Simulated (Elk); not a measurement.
**V: near-edge spectrum at the V L2,3 edge**

```
CELL_PARAMETERS angstrom
0.00000 1.89500 1.89500
1.89500 0.00000 1.89500
1.89500 1.89500 0.00000
ATOMIC_POSITIONS crystal
V 0.00000 0.00000 0.00000
```

The cell is COD entry 1534881, as deposited and not checked against the literature; nothing was relaxed.

The calculation used DFT, PBE, all-electron APW+lo, Dirac cores, scalar-relativistic bands with second-variational spin-orbit coupling (Elk 11.2.3 with local patches).

Settings: a Γ-centred 13×13×13 k mesh, Fermi–Dirac smearing of 0.272 eV, R·Kmax = 8 on the mean sphere radius, lmax = 10, spin-polarised from start moments V up (the moments died away, and the run ended non-magnetic); no run of a second program bears this one out, and levels, gaps and moments can depend on Elk's basis and start; second-variational spin–orbit splittings of p shells run somewhat low.

The V 2p shell is put among the bands by a local orbital, and Im ε is summed over dipole transitions between independent particles: no core hole and no many-body shifts, Lorentzian width 0.27 eV, then smoothed by a Gaussian of σ = 0.45 eV. The mean is that of the xx, yy and zz components. Energies count from the threshold (the core level to the lowest empty state), 494 eV on the Kohn–Sham scale; measured edges lie higher. Transitions from the deeper spin–orbit partner start 7.0 eV higher, and overlap the range shown. Heights depend on the basis, and the smearing of the occupations adds weight just under the threshold. Peak positions grow less certain, by 1 to 2 eV, past some 12 eV over an onset, and fine ripples come from the finite k mesh.

Intensity scaled to 100 at the maximum of the mean:

| E − threshold (eV) | mean |
| --- | --- |
| -1.4 | 6 |
| -0.6 | 20 |
| 0.3 | 52 |
| 1.1 | 74 |
| 2.0 | 89 |
| 2.9 | 100 |
| 3.7 | 62 |
| 4.6 | 29 |
| 5.4 | 22 |
| 6.3 | 22 |
| 7.2 | 33 |
| 8.0 | 41 |
| 8.9 | 52 |
| 9.7 | 63 |
| 10.6 | 47 |
| 11.4 | 28 |
| 12.3 | 27 |
| 13.2 | 24 |
| 14.0 | 21 |
| 14.9 | 18 |
| 15.7 | 19 |
| 16.6 | 21 |
| 17.4 | 18 |

Task: List the distinct peaks of the mean spectrum (prominence of 5 units or more within this range), on the full energy grid.

Result: 2.7 eV (100), 9.7 eV (63).

Timing: the Elk run behind this took 11 min of wall time on one thread (processor not recorded).
